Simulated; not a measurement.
A series in volume per atom on ScCuO2

Results calculated with an electronic-structure code, not measured. Periodic Kohn-Sham DFT of a crystal at fixed atoms; pressure and stress are positive in compression; the energy is the free energy less that of spherical unpolarised free atoms; site moments are those in the method's own spheres, positive along +z.

Cell of the first row (space group R-3m, No. 166):
```
CELL_PARAMETERS angstrom
1.58600 0.91570 5.61930
-1.58600 0.91570 5.61930
0.00000 -1.83140 5.61930
ATOMIC_POSITIONS crystal
Sc 0.50000 0.50000 0.50000
Cu 0.00000 0.00000 0.00000
O 0.10520 0.10520 0.10520
O 0.89480 0.89480 0.89480
```

Settings of every row: method all-electron LAPW; functional PBEsol; relativity scalar; k mesh 12x12x12; filling fermi-dirac; smearing width 0.05 eV; basis error target 1 meV/atom; nucleus gaussian.

Atom start moment: 0 on all atoms.

```
row  volume per atom (Å³)  energy less free atoms (eV/atom)  pressure (GPa)
  1                12.241                           -7.3271           3.659
  2                12.624                           -7.3297          -1.336
  3                12.752                                 ?               ?
  4                13.007                           -7.3213          -5.579
  5                13.517                           -7.2958         -10.256
```

Question: what energy less free atoms and pressure should row 3 give?

Worked fit of energy less free atoms. Take u = (V_r/V)^(2/3) − 1 with V_r = 12.816 Å³ an atom, which is twice the finite (Eulerian) strain; such expansions in the strain, on which the Birch-Murnaghan equation of state is built, carry the rest volume and the bulk modulus. The shown rows have u = 0.03108, 0.01011, -0.00981, -0.03488. Least squares give energy less free atoms = −7.32675 − 0.4242 × u + 13.285 × u² eV/atom; a straight line predicts inner rows, each left out in turn, worse (root mean square 0.0092 against 3.3e-05 eV/atom). All shown rows lie on it to the printed digit. Its lowest point lies at u = 0.0160, or V = 12.52 Å³ an atom, and the curvature there gives the bulk modulus at fixed shape and fractions, B = (4/9)(1 + u)² E″(u)/V = 156 GPa. Letting shape and atoms relax would as a rule lower it, by much in layered, chain or molecular crystals. The withheld row has u = 0.00334, so the fit gives −7.32675 − 0.4242 × (0.00334) + 13.285 × (0.00334)² = -7.3280 eV/atom.

The calculation gave -7.328 eV/atom. The fit meets it to the printed digit.

Worked fit of pressure. Take u = (V_r/V)^(2/3) − 1 with V_r = 12.816 Å³ an atom, which is twice the finite (Eulerian) strain; such expansions in the strain, on which the Birch-Murnaghan equation of state is built, carry the rest volume and the bulk modulus. The shown rows have u = 0.03108, 0.01011, -0.00981, -0.03488. Least squares give pressure = −3.5489 + 213.208 × u + 600.52 × u² GPa; a straight line predicts inner rows, each left out in turn, worse (root mean square 0.42 against 0.0084 GPa). The rows lie off it by 0.001, -0.004, 0.004, -0.001. The pressure vanishes at u = 0.0159, or V = 12.52 Å³ an atom, and there the bulk modulus at fixed shape and fractions is B = −V dP/dV = (2/3)(1 + u) dP/du = 157 GPa. Letting shape and atoms relax would as a rule lower it, by much in layered, chain or molecular crystals. The withheld row has u = 0.00334, so the fit gives −3.5489 + 213.208 × (0.00334) + 600.52 × (0.00334)² = -2.830 GPa.

The calculation gave -2.828 GPa. The fit lies 0.002 GPa (0.014 % of the column's range) below it; its largest miss of a shown row is 0.004 GPa.

Time and hardware: 5 timed runs behind this (inputs of 4 atoms) needed 3.1 to 5.3 min of wall time each (median 3.2 min), on one thread of Arm Neoverse V1 or Arm Neoverse V2. Launch command: `dft run input.yaml --threads 1 --pin off --max-ram 4096MiB --backend cpu --events-out ev --progress --plain --runs-dir out`. The hosts were shared, so the times are rough. The program was a development build.
